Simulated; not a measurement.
**NaIn: relaxation**

Launch command:

```bash
dft run input.yaml --threads 2 --pin off --max-ram 3584MiB --backend cpu --events-out ev --progress --plain --runs-dir out
```

input.yaml:

```yaml
crystal:
  lattice:
    - [0.0, 3.707553, 3.707553]
    - [3.707553, 0.0, 3.707553]
    - [3.707553, 3.707553, 0.0]
  atoms:
    - { symbol: In, position: [0.0, 0.0, 0.0] }
    - { symbol: In, position: [0.25, 0.25, 0.25] }
    - { symbol: Na, position: [0.5, 0.5, 0.5] }
    - { symbol: Na, position: [0.75, 0.75, 0.75] }
  symmetry: { tolerance: 0.0003 }
kpoints:
  mp_grid: { grid: [8, 8, 8], shift: [0, 0, 0] }
magnetization:
  spin_polarized: false
scf:
  occupations: { method: fermi_dirac }
  lower_state_search: "off"
hamiltonian:
  pseudopotentials: { kind: paw }
  xc: r2scan
basis:
  ecutwfc: 500
  fft_grid_basis: typed
relax:
  max_steps: 60
  cell: { p_target: 0.0 }
output:
  forces: true
  stress: true
  eigenvalues: true
  bader: true
  populations: true
  elf: true
  write_potential: true
  volumetric_format: npy
  dos:
    e_range: [-12, 8]
    de: 0.05
    projected: { site_lists: { In: [In], Na: [Na] } }
  write_density: true
checkpoint:
  read: saved_state
```

Origin of the cell: a database entry, scaled a little.

The smearing width isn't typed, so it takes its default of 0.1 eV.

The saved state is a converged single point of the same cell.

Steps («new basis» is an SCF on plane waves selected anew at the same cell):

```json
{"step": "1", "ΔF (meV/atom)": "0.0", "max force component (eV/Å)": "0.000", "P (GPa)": "-0.88", "volume (Å³)": "101.93", "SCF iterations": "6", "step was": "accepted"}
{"step": "2", "ΔF (meV/atom)": "-2.2", "max force component (eV/Å)": "0.000", "P (GPa)": "-0.33", "volume (Å³)": "99.71", "SCF iterations": "6", "step was": "accepted"}
{"step": "3", "ΔF (meV/atom)": "-2.5", "max force component (eV/Å)": "0.000", "P (GPa)": "0.02", "volume (Å³)": "98.43", "SCF iterations": "6", "step was": "accepted"}
{"step": "4", "ΔF (meV/atom)": "-2.4", "max force component (eV/Å)": "0.000", "P (GPa)": "0.02", "volume (Å³)": "98.43", "SCF iterations": "5", "step was": "new basis"}
```

Step 1, with forces in eV/Å:

```xyz
4
Lattice="0.000 3.708 3.708 3.708 0.000 3.708 3.708 3.708 0.000" Properties=species:S:1:pos:R:3:forces:R:3 pbc="T T T" step=1
In    0.000    0.000    0.000    0.000    0.000    0.000
In    1.854    1.854    1.854    0.000    0.000    0.000
Na    3.708    3.708    3.708    0.000    0.000    0.000
Na    5.561    5.561    5.561    0.000    0.000    0.000
```

Step 2, with forces in eV/Å:

```xyz
4
Lattice="0.000 3.681 3.681 3.681 0.000 3.681 3.681 3.681 0.000" Properties=species:S:1:pos:R:3:forces:R:3 pbc="T T T" step=2
In    0.000    0.000    0.000    0.000    0.000    0.000
In    1.840    1.840    1.840    0.000    0.000    0.000
Na    3.681    3.681    3.681    0.000    0.000    0.000
Na    5.521    5.521    5.521    0.000    0.000    0.000
```

Step 4, with forces in eV/Å:

```xyz
4
Lattice="0.000 3.665 3.665 3.665 0.000 3.665 3.665 3.665 0.000" Properties=species:S:1:pos:R:3:forces:R:3 pbc="T T T" step=4
In    0.000    0.000    0.000    0.000    0.000    0.000
In    1.832    1.832    1.832    0.000    0.000    0.000
Na    3.665    3.665    3.665    0.000    0.000    0.000
Na    5.497    5.497    5.497    0.000    0.000    0.000
```

```yaml
Free_energy_lowered_by: 2.4 meV/atom
Volume_change: -3.43 %
Final_pressure: 0.02 GPa
Relaxation_steps_listed: 4
```

Caveats: the relaxation held the start's symmetry, so the end may be a saddle point.

The run took 39 s of wall time on 2 CPU thread(s) of a shared host, from a saved density.
